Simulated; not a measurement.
All numbers below come from an electronic-structure code, DFT PBE, scalar-relativistic, plane waves, PAW. All cells share a 420 eV cutoff and Γ-centred k meshes spaced at most about 0.3 Å⁻¹ (about 0.25 or finer for metals, 2π included). No spin polarisation.

Temperature and zero-point effects are left out.

**Question.** Order these relaxed structures of TaS2 by energy, lowest first, with the energy over the lowest of them.
A.

Space group P2 (No. 3). a = 7.257 Å, b = 3.266 Å, c = 9.276 Å, α = 90.00°, β = 112.75°, γ = 90.00°
```csv
atom,site,symmetry,x,y,z
Ta,2e,1,0.1394,0.3796,0.1693
S,2e,1,0.3824,0.8517,0.1748
S,2e,1,0.9910,0.8520,0.2788
```

B.

Space group P4_2/mnm (No. 136). a = 6.040 Å, b = 6.040 Å, c = 3.349 Å, α = 90.00°, β = 90.00°, γ = 90.00°
| atom | site | symmetry | x | y | z |
| --- | --- | --- | --- | --- | --- |
| Ta | 2a | m.mm | 0.5000 | 0.5000 | 0.5000 |
| S | 4f | m.2m | 0.7942 | 0.2058 | 0.5000 |

**Answer.** B (0 meV/atom), A (357 meV/atom). Forms: B rutile type, P4_2/mnm; A P2. Counting S atoms around Ta (those within 1.25 times the shortest such distance or 1.15 times the sum of covalent radii): B has Ta 6; A has Ta 4. Both come from invented guesses. The lowest form computed isn't among them: it has the 3R molybdenite type, space group R3m (No. 160), 22.5 Å³/atom, is reached from a Materials Project cell and lies 171 meV/atom below the best shown.

No dispersion correction is applied, so the spacing and binding between layers, chains or molecules are poorly described (P2), and this can change margins and order among such cells. Spin–orbit coupling, which can matter for Ta, is left out. Cells relaxed within their symmetry can be saddle points. Some types were kept out of the candidates beforehand, so the set may lack a known form.
